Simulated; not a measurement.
The system is MnSe.

```
CELL_PARAMETERS angstrom
0.00000 2.73429 2.73429
2.73429 0.00000 2.73429
2.73429 2.73429 0.00000
ATOMIC_POSITIONS crystal
Se 0.50000 0.50000 0.50000
Mn 0.00000 0.00000 0.00000
```

The cell is a database's computed one.

Base run:

```yaml
Program: an electronic-structure code
Functional: PBE
Potentials_or_basis: built-in PAW
Cutoff: "420 eV (not typed: the program's choice for these potentials)"
k_mesh: 8 × 8 × 8
Occupations: fermi-dirac, width 0.05 eV
Spin: collinear spin, random start
Starting_moments: "[0.0, 0.34] μB"
```

Its results: band gap on the k mesh none (metal or under the smearing width); pressure -2.5 GPa.

Problem. The run is repeated on the same cell with these changes: spin from collinear spin, random start to no spin polarisation. What comes out?

Solution. Band gap on the k mesh none (metal or under the smearing width); pressure -18.3 GPa.

Caveats: semilocal functionals often make such compounds metallic where correlation or magnetic order opens a gap, which also shifts bond lengths; a cell with one magnetic atom can't hold antiferromagnetic order, which such compounds often take (some runs).

Of two timed runs behind this (PBE single point; inputs of 2 atoms), the shorter took 0.59 s of wall time and the longer 1.8 s, on 2 threads of Intel Xeon Platinum 8488C (Sapphire Rapids). The hosts were shared, so the times are rough. The program was a development build.
